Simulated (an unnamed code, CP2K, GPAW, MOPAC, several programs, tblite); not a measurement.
CsGeBr3 (R3m) from semi-empirical methods to plane-wave DFT

CsGeBr3 (R3m) from a database structure, relaxed with r2SCAN in the unnamed code, was computed with several methods. It is trigonal, R3m (No. 160); a = 7.958 Å, c = 10.176 Å in the conventional setting, 37.20 Å³ an atom. Cs has 12 Br at 3.98–4.14 Å; Ge has 6 Br at 2.53–3.20 Å; Br has 2 Ge at 2.53–3.20 Å and 4 Cs at 3.98–4.14 Å. Calculated for a static, non-magnetic cell.

```yaml
crystal:
  lattice:
    - [3.97889, 2.29721, 3.39195]
    - [-3.97889, 2.29721, 3.39195]
    - [0.00000, -4.59442, 3.39195]
  atoms:
    - { symbol: Cs, position: [0.00110, 0.00110, 0.00110] }
    - { symbol: Ge, position: [0.47481, 0.47481, 0.47481] }
    - { symbol: Br, position: [0.03183, 0.50513, 0.50513] }
    - { symbol: Br, position: [0.50513, 0.50513, 0.03183] }
    - { symbol: Br, position: [0.50513, 0.03183, 0.50513] }
```

Gaps and times are for a single point on this cell; volume and bulk modulus come from each method's own relaxation or energy curve at fixed shape, which is too stiff where a cell has free coordinates or axes. Times are rough, from shared hosts (Arm Neoverse V2), and each method has its own mesh and cell size. A double dagger marks a value from a curve with shape and coordinates held. GFN1-xTB (tblite): levels, charges or heat of formation failed a check of plausibility, so no values are given. PM6 (MOPAC), PM7 (MOPAC), GFN1-xTB (tblite), GFN2-xTB (tblite) treat a cluster of cells at its zone centre, which samples few k points: where these miss a band edge, the gap comes out too large for that reason alone. Gaps from k meshes are read at a limited set of points (mesh, symmetry points, PBE's band edges), so each method's own least gap may be somewhat smaller. xTB and the PM methods were fitted mostly to molecules, and can miss a solid's gap by electronvolts. Minimal bases can be far off for gaps. GLLB-SC's gap includes the derivative discontinuity. d marks a direct gap, i an indirect one (no mark: not told apart), a dash a value that wasn't computed or didn't pass its checks.

```json
{"method": "light PBE (260 eV, its own mesh)", "kind": "light plane-wave", "gap (eV)": "1.37 d", "own volume (Å³/atom)": "–", "bulk modulus (GPa)": "–", "atoms computed": "5", "processor time": "2.1 s"}
{"method": "GFN1-xTB (tblite)", "kind": "tight binding", "gap (eV)": "–", "own volume (Å³/atom)": "–", "bulk modulus (GPa)": "–", "atoms computed": "60", "processor time": "–"}
{"method": "GFN2-xTB (tblite)", "kind": "tight binding", "gap (eV)": "3.81", "own volume (Å³/atom)": "–", "bulk modulus (GPa)": "–", "atoms computed": "60", "processor time": "–"}
{"method": "PM7 (MOPAC)", "kind": "semi-empirical", "gap (eV)": "7.13", "own volume (Å³/atom)": "–", "bulk modulus (GPa)": "–", "atoms computed": "60", "processor time": "–"}
{"method": "PBE", "kind": "semilocal", "gap (eV)": "1.37 d", "own volume (Å³/atom)": "38.88", "bulk modulus (GPa)": "19‡", "atoms computed": "5", "processor time": "8.9 s"}
{"method": "PBE/SZV (CP2K)", "kind": "small basis", "gap (eV)": "1.93 d", "own volume (Å³/atom)": "–", "bulk modulus (GPa)": "–", "atoms computed": "5", "processor time": "–"}
{"method": "PM6 (MOPAC)", "kind": "semi-empirical", "gap (eV)": "5.77", "own volume (Å³/atom)": "–", "bulk modulus (GPa)": "–", "atoms computed": "60", "processor time": "–"}
{"method": "PBE/DZVP (CP2K)", "kind": "small basis", "gap (eV)": "1.48 d", "own volume (Å³/atom)": "39.05‡", "bulk modulus (GPa)": "19‡", "atoms computed": "5", "processor time": "–"}
{"method": "r2SCAN", "kind": "semilocal", "gap (eV)": "1.66 d", "own volume (Å³/atom)": "37.20", "bulk modulus (GPa)": "22‡", "atoms computed": "5", "processor time": "22 s"}
{"method": "GLLB-SC (GPAW)", "kind": "model potential", "gap (eV)": "2.31", "own volume (Å³/atom)": "–", "bulk modulus (GPa)": "–", "atoms computed": "5", "processor time": "–"}
```

Against r2SCAN (1.66 eV) the nearest gap at the points sampled is that of PBE/DZVP (CP2K) (-0.19 eV) and the farthest that of PM7 (MOPAC) (+5.47 eV). r2SCAN is only a yardstick of convenience: semilocal gaps usually lie below measured ones, which GLLB-SC and hybrids aim to mend.

Volumes against r2SCAN's: PBE +4.5 %.

Spin-orbit coupling is left out.
